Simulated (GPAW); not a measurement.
# CrB4 (Immm) in GPAW: reference runs

Reference runs on CrB4: the cell as given.

Everything below comes from runs of GPAW 26.7.0. Logs are shortened: lines on timing, memory, paths and dates and some standing lists are left out, and cuts for length are marked. The log counts tension as positive stress, the text compression.

## 1. The structure

It takes space group Immm (No. 71, orthorhombic). Conventional cell: a = 2.872 Å, b = 4.748 Å, c = 5.486 Å, α = 90.00°, β = 90.00°, γ = 90.00°. Around Cr (site symmetry mmm) lie 12 B at 2.10 to 2.22 Å. Around B (site symmetry m) lie 4 B at 1.71 to 1.85 Å.

## 2. Single point, PBEsol, collinear spin, ferromagnetic start

Input file run.py:

```python
from ase import Atoms
from ase.dft.bandgap import bandgap
from ase.io import write
from ase.units import Bohr, GPa
from gpaw import GPAW, PW, setup_paths
from gpaw.elf import elf_from_dft_calculation

setup_paths.insert(0, '.')

atoms = Atoms(['Cr', 'B', 'B', 'B', 'B'],
              cell=[[-1.43585, 2.3741, 2.7428],
                    [1.43585, -2.3741, 2.7428],
                    [1.43585, 2.3741, -2.7428]],
              scaled_positions=[[0.0, 0.0, 0.0],
                                [0.5374, 0.3441, 0.1933],
                                [0.4626, 0.6559, 0.8067],
                                [0.8492, 0.6559, 0.1933],
                                [0.1508, 0.3441, 0.8067]],
              pbc=True)
atoms.set_initial_magnetic_moments([3.0, 0.0, 0.0, 0.0, 0.0])

calc = GPAW(mode=PW(800),
            xc='PBEsol',
            kpts={'size': (11, 11, 11), 'gamma': True},
            occupations={'name': 'fermi-dirac', 'width': 0.05},
            nbands=22,
            convergence={'density': 1e-05, 'energy': 1e-05},
            maxiter=150,
            txt='gpaw.txt')
atoms.calc = calc
energy = atoms.get_potential_energy()
forces = atoms.get_forces()
stress = atoms.get_stress()
calc.write('gs.gpw')
write('result.traj', atoms)
print(f'Energy: {energy:.6f} eV')
print('Forces (eV/A):')
print(forces.round(4))
print('Stress (GPa):', (stress / GPa).round(3))
print('Moments:', calc.get_magnetic_moments().round(3))
print('Fermi level:', round(calc.get_fermi_level(), 4), 'eV')
print(f'Gap: {bandgap(calc)[0]:.4f} eV, direct: {bandgap(calc, direct=True)[0]:.4f} eV')

# fields on the real-space grid
write('density.cube', atoms, data=calc.get_pseudo_density() * Bohr**3)
write('potential.cube', atoms, data=calc.get_electrostatic_potential())
write('spin.cube', atoms, data=(calc.get_pseudo_density(spin=0) - calc.get_pseudo_density(spin=1)) * Bohr**3)
write('elf.cube', atoms, data=elf_from_dft_calculation(calc).data)
```

Potentials or basis: PAW data sets generated in the run's folder for this functional, pw.

Command:

```sh
$ gpaw-setup -f PBEsol B Cr
$ OMP_NUM_THREADS=1 python run.py
```

gpaw.txt:

```text
__  _  _
 | _ |_)|_||  |
 |__||  | ||/\| - 26.7.0

Input parameters:
  mode=PW(ecut=800.0),
  convergence={'density': 1e-05, 'energy': 1e-05},
  kpts=MonkhorstPack(size=(11, 11, 11), gamma=True),
  maxiter=150,
  nbands=22,
  occupations=Occupations(name='fermi-dirac', width=0.05),
  xc=XC(name='PBEsol')

Diagonalizing LCAO Hamiltonian
Converting LCAO to pw mode

       B

       B
           B

       Cr  B

Atoms  # Å, Bohr magnetons
|   | symbol |        x |        y |         z |    initial magnetic moments |
|---|--------|----------|----------|-----------|-----------------------------|
| 0 |     Cr | 0.000000 | 0.000000 |  0.000000 | ( 0.0000,  0.0000,  3.0000) |
| 1 |      B | 0.000000 | 0.917827 |  1.887595 | ( 0.0000,  0.0000,  0.0000) |
| 2 |      B | 1.435850 | 1.456273 |  0.855205 | ( 0.0000,  0.0000,  0.0000) |
| 3 |      B | 0.000000 | 0.917827 |  3.598005 | ( 0.0000,  0.0000,  0.0000) |
| 4 |      B | 1.435850 | 1.456273 | -0.855205 | ( 0.0000,  0.0000,  0.0000) |

Unit cell  # Å
| periodic |         x |         y |         z |  lengths |     angles |
|----------|-----------|-----------|-----------|----------|------------|
|      yes | -1.435850 |  2.374100 |  2.742800 | 3.901406 | 136.811160 |
|      yes |  1.435850 | -2.374100 |  2.742800 | 3.901406 | 105.034257 |
|      yes |  1.435850 |  2.374100 | -2.742800 | 3.901406 |  90.659003 |

Number of symmetries: 8
Symmetry operations  # r_c * U_cc + t_c -> r_c
|   | kind |            matrix            |
|---|------|------------------------------|
| 0 |  σ   |  1, 1, 1,  0, 0,-1,  0,-1, 0 |
| 1 |  E   |  1, 0, 0,  0, 1, 0,  0, 0, 1 |
| 2 |  C2  |  0, 1, 0,  1, 0, 0, -1,-1,-1 |
| 3 |  C2  |  0, 0, 1, -1,-1,-1,  1, 0, 0 |
| 4 |  σ   |  0, 0,-1,  1, 1, 1, -1, 0, 0 |
| 5 |  σ   |  0,-1, 0, -1, 0, 0,  1, 1, 1 |
| 6 |  i   | -1, 0, 0,  0,-1, 0,  0, 0,-1 |
| 7 |  C2  | -1,-1,-1,  0, 0, 1,  0, 1, 0 |

BZ-sampling:
  Number of BZ points: 1331
  Number of IBZ points: 216

  Monkhorst-Pack size: [11, 11, 11]
  Monkhorst-Pack shift: [0, 0, 0]

K-points  # in reciprocal-cell coordinates
|     |                                coordinates |     weight |
|-----|--------------------------------------------|------------|
|   0 | (  0.00000000,   0.00000000,   0.00000000) | 0.00075131 |
|   1 | (  0.09090909,  -0.09090909,  -0.09090909) | 0.00150263 |
|   2 | (  0.09090909,  -0.09090909,   0.00000000) | 0.00300526 |
|   3 | (  0.09090909,  -0.09090909,   0.09090909) | 0.00150263 |
|   4 | (  0.09090909,   0.00000000,  -0.09090909) | 0.00300526 |
|   5 | (  0.09090909,   0.00000000,   0.00000000) | 0.00300526 |
|   6 | (  0.09090909,   0.09090909,  -0.09090909) | 0.00150263 |
|   7 | (  0.18181818,  -0.18181818,  -0.18181818) | 0.00150263 |
|   8 | (  0.18181818,  -0.18181818,  -0.09090909) | 0.00300526 |
|   9 | (  0.18181818,  -0.18181818,   0.00000000) | 0.00300526 |
| ... |                                            |            |
| 215 | (  0.45454545,   0.45454545,   0.45454545) | 0.00601052 |

Plane wave coefficients: 1952
Cutoff: 800.0 eV

Spin-components: 2 (collinear spins)
Bands:           22
Projectors:      26
Spin-degeneracy: 1
Datatype:        complex128

Parallelization:
  kpt:    1
  domain: 1
  band:   1

Density:
  Valence electrons: 18.0
  Components: 2
  Grid points: [27 27 27]
  Charge: 0.0  # |e|

Potential:
  Grid points: [27 27 27]

species:
  Cr:
    name:    Chromium
    Z:       24.0
    valence: 6
    core:    18
    charge:  0.0  # [|e|]
    compensation charges:
      type: gauss
      rc: 0.35  # [Å]
      lmax: 2
    cutoffs:
      filter: 2.14  # [Å]
      core: 3.04  # [Å]
    projectors
    | kind |    occ | energy [eV] | rcut [Å] |
    |------|--------|-------------|----------|
    |   4s |  1.000 |      -4.015 |    1.164 |
    |   4p |  0.000 |      -0.955 |    1.217 |
    |   3d |  5.000 |      -2.928 |    1.111 |
    |    s |        |      23.196 |    1.164 |
    |    p |        |      26.257 |    1.217 |
    |    d |        |      24.283 |    1.111 |

    Using partial waves for Cr as LCAO basis

  B:
    name:    Boron
    Z:       5.0
    valence: 3
    core:    2
    charge:  0.0  # [|e|]
    compensation charges:
      type: gauss
      rc: 0.20  # [Å]
      lmax: 2
    cutoffs:
      filter: 1.14  # [Å]
      core: 1.42  # [Å]
    projectors
    | kind |    occ | energy [eV] | rcut [Å] |
    |------|--------|-------------|----------|
    |   2s |  2.000 |      -9.361 |    0.635 |
    |   2p |  1.000 |      -3.555 |    0.635 |
    |    s |        |      17.850 |    0.635 |
    |    p |        |      23.657 |    0.635 |
    |    d |        |       0.000 |    0.635 |

    Using partial waves for B as LCAO basis

Reference energy: -31216.553494  # eV

eigensolver:
  PPCG
  Converge bands: occupied
  niter=2

density mixing:
  MSR1-Mixer
  Pratt-step length: 0.05
  Maximum mixing coefficient: 0.75
  Old densities: 10
  SVD Regularization: 0.005
  Good broyden scale: 1.0
  Trust region scale: 1.0
  Backstep threshold: 4.0
  History deletion threshold: 6.0
  Fourier metric: weight=20.0, sigma=0.015

occupation numbers:
  Fermi-Dirac:
    width: 0.0500  # eV

poisson solver:
  ecut: 6400.0  # eV

xc functional:
  name: PBEsol with 2 nearest neighbor stencil

convergence criteria:
- Maximum integral of absolute [dens]ity change: 1e-05 electrons / valence electron
- Maximum [total energy] change in last 3 cyles: 1e-05 eV / valence electron
- Maximum integral of absolute [eigenst]ate change: 4e-08 eV^2 / valence electron
maximum number of iterations: 150

SCF iterations
|iter     | |      energy | eigst |  dens |  magmom |
|---------|-|-------------|-------|-------|---------|
|iter:   1| |  -40.033067 | +0.32 |       |  +2.9928|
|iter:   2| |  -39.934766 | -1.44 | -0.58 |  +2.8733|
|iter:   3| |  -40.070255 | -1.82 | -0.62 |  +1.6667|
|iter:   4| |  -40.039267 | -1.79 | -0.82 |  +0.4891|
|iter:   5| |  -40.080218 | -2.66 | -1.35 |  +0.1694|
|iter:   6| |  -40.092825 | -3.11 | -1.51 |  -0.0558|
|iter:   7| |  -40.095933 | -4.29 | -2.00 |  -0.0403|
|iter:   8| |  -40.096473 | -4.87 | -2.39 |  -0.0080|
|iter:   9| |  -40.096492 | -6.19 | -3.19 |  -0.0012|
|iter:  10| |  -40.096494c| -6.97 | -3.74 |  +0.0002|
|iter:  11| |  -40.096494c| -7.97c| -4.30 |  +0.0001|
|iter:  12| |  -40.096494c| -8.61c| -5.10c|  +0.0000|

Converged in 12 steps
Energy contributions relative to reference atoms: (reference = -31216.553494)

Energy contributions:
  Kinetic:           7.534886
  Coulomb:          -9.774265
  Zero:              0.341023
  External:          0.000000
  Xc:              -38.196324
  Entropy:          -0.003629
  Spinorbit:         0.000000
  ----------------------------
  Free energy:     -40.098309
  Extrapolated:    -40.096494

dipole moment: (-3.559480, -5.885406, -6.799416)  # |e|*Ang

Total magnetic moment: (0.000000, 0.000000, 0.000012)

Local magnetic moments
|        x |        y |        z |
|----------|----------|----------|
| 0.000000 | 0.000000 | 0.000002 |  # Cr   0
| 0.000000 | 0.000000 | 0.000000 |  # B    1
| 0.000000 | 0.000000 | 0.000000 |  # B    2
| 0.000000 | 0.000000 | 0.000000 |  # B    3
| 0.000000 | 0.000000 | 0.000000 |  # B    4

Fermi level: 10.418
Eigenvalues  # (at kpt = [0.000, 0.000, 0.000])
| band index |      eig [eV] | occ [0-1] |      eig [eV] | occ [0-1] |
|------------|---------------|-----------|---------------|-----------|
|          0 |        -4.058 |     1.000 |        -4.058 |     1.000 |
|          1 |         2.538 |     1.000 |         2.538 |     1.000 |
|          2 |         4.550 |     1.000 |         4.550 |     1.000 |
|          3 |         5.358 |     1.000 |         5.358 |     1.000 |
|          4 |         5.558 |     1.000 |         5.558 |     1.000 |
|          5 |         5.952 |     1.000 |         5.952 |     1.000 |
[... 9 lines left out ...]
|         15 |        16.631 |     0.000 |        16.631 |     0.000 |
|         16 |        17.879 |     0.000 |        17.879 |     0.000 |
|        ... |               |           |               |           |
|         21 |        22.278 |     0.000 |        25.076 |     0.000 |

No gap
No difference between direct/indirect transitions

Forces  # eV/Ang
|       x |        y |        z |
|---------|----------|----------|
| 0.00000 |  0.00000 | -0.00000 |  # Cr   0
| 0.00000 |  0.24580 | -0.36705 |  # B    1
| 0.00000 | -0.24580 |  0.36705 |  # B    2
| 0.00000 |  0.24580 |  0.36705 |  # B    3
| 0.00000 | -0.24580 | -0.36705 |  # B    4

Stress tensor  # eV/Ang^3
|        x |        y |        z |
|----------|----------|----------|
| 0.063390 | 0.000000 | 0.000000 |
| 0.000000 | 0.033921 | 0.000000 |
| 0.000000 | 0.000000 | 0.017799 |

# Writing to gs.gpw (mode='')
```

Run time: 7.3 min. Hardware: 1 thread of Arm Neoverse V2, shared host; peak memory 0.59 GiB.

What came out:

* Free energy: -40.0983 eV
* Pressure: -6.1 GPa
* Largest force: 0.442 eV/Å
* Band gap on the k mesh: none (metal or under the smearing width)
* Net moment: 0.00 μB per cell

Forces in eV/Å, atoms in the order of the input:
```
Cr   0.000  0.000  0.000
B    0.000  0.246 -0.367
B    0.000 -0.246  0.367
B    0.000  0.246  0.367
B    0.000 -0.246 -0.367
```

Caveat: the starting moments collapsed, and a magnetic state may lie lower.
